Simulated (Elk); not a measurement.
The system is GaN.

```xyz
2
Lattice="0.0000 2.2535 2.2535 2.2535 0.0000 2.2535 2.2535 2.2535 0.0000" Properties=species:S:1:pos:R:3 pbc="T T T"
Ga    0.0000    0.0000    0.0000
N     1.1268    1.1268    1.1268
```

The cell is a database's computed one.

Base run:

* Program: Elk 11.2.3 (patched build)
* Functional: PBEsol
* Potentials or basis: APW+lo
* rgkmax: 8
* k mesh: 10 × 10 × 10
* Occupations: fermi-dirac, width 0.05 eV
* Spin: no spin polarisation

Its results: band gap on the k mesh 1.67 eV, direct.

Task: The run is repeated on the same cell with these changes: functional from PBEsol to LDA. What comes out?

Result: Band gap on the k mesh 1.73 eV, direct.

Caveats: some core charge leaks from the spheres.

Time and hardware: of two timed runs behind this (inputs of 2 atoms), the shorter needed 68 s of wall time and the longer 70 s, on 2 threads of Arm Neoverse N1. The hosts were shared with other jobs.
